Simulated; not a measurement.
## MgO2 (R-3m), random displacements

Method: DFT LDA, scalar-relativistic, plane waves, PAW. Settings: plane waves to 420 eV, k-mesh 6×6×6 (Γ-centred), Gaussian smearing 0.05 eV. No spin polarisation. Energies are free energies at this smearing, counted from the undisturbed cell; pressure is positive in compression.

Reference structure (as given, not relaxed at this level, and it needn't be the usual structure):

```yaml
crystal:
  lattice:
    - [-3.20952, -1.85302, 3.49398]
    - [3.20952, -1.85302, 3.49398]
    - [0.00000, 3.70604, 3.49398]
  atoms:
    - { symbol: Mg, position: [0.00000, 0.00000, 0.00000] }
    - { symbol: Mg, position: [0.50000, 0.50000, 0.00000] }
    - { symbol: Mg, position: [0.50000, 0.00000, 0.50000] }
    - { symbol: Mg, position: [0.00000, 0.50000, 0.50000] }
    - { symbol: O, position: [0.42879, 0.42879, 0.42879] }
    - { symbol: O, position: [0.92879, 0.92879, 0.42879] }
    - { symbol: O, position: [0.92879, 0.42879, 0.92879] }
    - { symbol: O, position: [0.42879, 0.92879, 0.92879] }
    - { symbol: O, position: [0.57121, 0.57121, 0.57121] }
    - { symbol: O, position: [0.07121, 0.07121, 0.57121] }
    - { symbol: O, position: [0.07121, 0.57121, 0.07121] }
    - { symbol: O, position: [0.57121, 0.07121, 0.07121] }
```

The atoms are displaced (Å, in the unstrained cell):

```tsv
atom	ux	uy	uz
Mg1	-0.329	0.342	0.091
Mg2	-0.315	-0.246	-0.129
Mg3	0.131	-0.237	0.114
Mg4	0.102	-0.100	-0.119
O5	0.142	0.395	-0.124
O6	0.407	-0.170	-0.057
O7	0.517	-0.526	0.069
O8	0.063	-0.338	-0.039
O9	-0.182	0.385	0.175
O10	0.142	0.275	-0.041
O11	-0.243	0.207	0.026
O12	-0.436	0.013	0.034
```

Strain (Voigt, engineering shear): (-0.0427, 0.0129, -0.0722, -0.0667, -0.0677, -0.0303).

Q: What are the energy change, the stress and the forces?

A: ΔE = 1033.2 meV/atom; stress (xx, yy, zz, yz, xz, xy; compression positive) (26.08, 64.68, 17.74, 31.76, 7.99, 6.75) GPa; gap on the mesh 0.35 eV.
| atom | Fx (eV/Å) | Fy | Fz |
| --- | --- | --- | --- |
| Mg1 | -2.47 | -7.73 | -3.04 |
| Mg2 | -2.42 | 24.81 | 11.04 |
| Mg3 | -1.52 | 3.30 | -2.75 |
| Mg4 | 0.35 | 2.95 | 0.14 |
| O5 | 2.33 | -2.94 | 3.76 |
| O6 | -1.02 | 4.66 | 5.60 |
| O7 | -1.24 | 3.31 | 4.23 |
| O8 | -0.38 | 2.90 | 2.62 |
| O9 | 4.19 | -24.06 | -15.44 |
| O10 | -0.33 | -1.79 | 0.00 |
| O11 | -0.82 | -4.52 | -3.14 |
| O12 | 3.33 | -0.91 | -3.04 |

Cost: 1 run of about 1.4 core-minutes, on Arm Neoverse V1 (shared hosts).